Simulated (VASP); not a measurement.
Al2Ru: density of states with PBE+D3(BJ)

Crystal: Al2Ru.

```
CELL_PARAMETERS angstrom
-1.61160 1.61721 4.23471
1.48930 -1.53916 4.16066
1.61335 1.54091 -4.20586
ATOMIC_POSITIONS crystal
Ru 0.00000 0.00000 0.00000
Al 0.34080 0.34080 0.00000
Al 0.65920 0.65920 0.00000
```

The cell comes from a database or a generator and needn't be the stable form of this composition.

The cell isn't the ideal one: cell strained at random at fixed volume.

```yaml
Program: VASP 6.6.1
Task: density of states
Functional: PBE
Dispersion: D3(BJ)
Potentials_or_basis: VASP PAW PBE potentials, release 64 (Ru_pv, Al)
Cutoff: 520 eV
k_mesh: 9 × 9 × 9
Occupations: methfessel-paxton, width 0.1 eV
Spin: spin-orbit coupling, no magnetisation
Further_INCAR_settings: ALGO = Normal; EDIFF = 1.00e-06
```

```yaml
Pressure: -1.5 GPa
Largest_force: 0.128 eV/Å
Valence_electrons_inside_the_program's_atomic_spheres: Ru 12.78; Al 0.81
Dispersion_energy_per_atom: -0.468 eV
```

Forces on the atoms (eV/Å):
```
Ru   0.000  0.000  0.000
Al   0.002  0.001 -0.128
Al  -0.002 -0.001  0.128
```

Stress tensor (GPa, compression positive):
```
-0.06 -0.33  5.04
-0.33 -3.39 -3.22
 5.04 -3.22 -1.01
```

It took 24 min on 1 thread of Intel(R) Xeon(R) Platinum 8488C (Sapphire Rapids) (shared host), peak memory 0.85 GiB.
